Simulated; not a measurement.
Calculated Na-23 NMR of the central transition for NaGaSi2O6

Cell: a computed structure from the Materials Project (it need not be an observed phase).

Space group C2/c (No. 15); a = 9.7196, b = 8.8246, c = 5.3442 Å, β = 107.95°.

```
site  Wyckoff  site symmetry       x       y       z
  Na       4e              2  0.5000  0.2009  0.7500
  Ga       4e              2  0.5000  0.6000  0.7500
  Si       8f              1  0.2906  0.0907  0.2308
  O9       8f              1  0.6486  0.0085  0.4923
 O13       8f              1  0.6409  0.2574  0.1984
 O17       8f              1  0.8880  0.9216  0.8671
```

One atom of each set is listed; the run and its k-mesh use a cell of 20 atoms with edges of 6.56, 6.56, 5.34 Å.

Computed with an electronic-structure code: DFT, r2SCAN, plane waves and PAW, scalar-relativistic, 500 eV cutoff, Γ-centred 3×3×4 k-points, Fermi–Dirac smearing 0.02 eV.

Na-23 has I = 3/2 and Q = 104.0 mb (Pyykkö 2018); at 35.2 T its Larmor frequency is ν₀ = 396.7 MHz. Only the quadrupole interaction is simulated: positions count from each site's isotropic chemical shift, and J coupling is left out, as are shift anisotropy and dipolar coupling, which fast spinning averages.

Simulated pattern of one Na site (fast magic-angle spinning, Gaussian broadening 0.04 kHz):

| offset (kHz) | height |
| --- | --- |
| -1.649 | 0 |
| -1.598 | 1 |
| -1.548 | 6 |
| -1.497 | 6 |
| -1.447 | 6 |
| -1.396 | 6 |
| -1.346 | 7 |
| -1.295 | 7 |
| -1.245 | 7 |
| -1.194 | 7 |
| -1.144 | 7 |
| -1.093 | 8 |
| -1.043 | 30 |
| -0.992 | 60 |
| -0.942 | 84 |
| -0.892 | 64 |
| -0.841 | 53 |
| -0.791 | 48 |
| -0.740 | 45 |
| -0.690 | 44 |
| -0.639 | 44 |
| -0.589 | 45 |
| -0.538 | 46 |
| -0.488 | 48 |
| -0.437 | 52 |
| -0.387 | 59 |
| -0.336 | 75 |
| -0.286 | 100 |
| -0.235 | 76 |
| -0.185 | 47 |
| -0.134 | 3 |
| -0.084 | 0 |

Task: Which |C_Q| and η does the pattern imply?

Result: The pattern spans 1.41 kHz before broadening and its centre of gravity is at -0.634 kHz, which fixes P_Q; the places of the horns and steps fix η. That gives P_Q = 3.17 MHz, |C_Q| = 3.16 MHz and η = 0.13. The sign of C_Q can't be read from the pattern.

At this cell the r2SCAN pressure is -7 GPa, so with r2SCAN the cell would shrink if it were relaxed. The entry's cell may itself be off. The largest force is 0.3 eV/Å, so the atoms aren't at the calculated equilibrium and relaxing them would move these values.

Hardware: 1 thread of Arm Neoverse V1 (aarch64; 8 cores open to the job, memory cap 2.5 GiB, no GPU), a shared host with a load of 0.5 a core. Wall time 56 s, CPU time 56 s, peak memory 0.97 GiB.
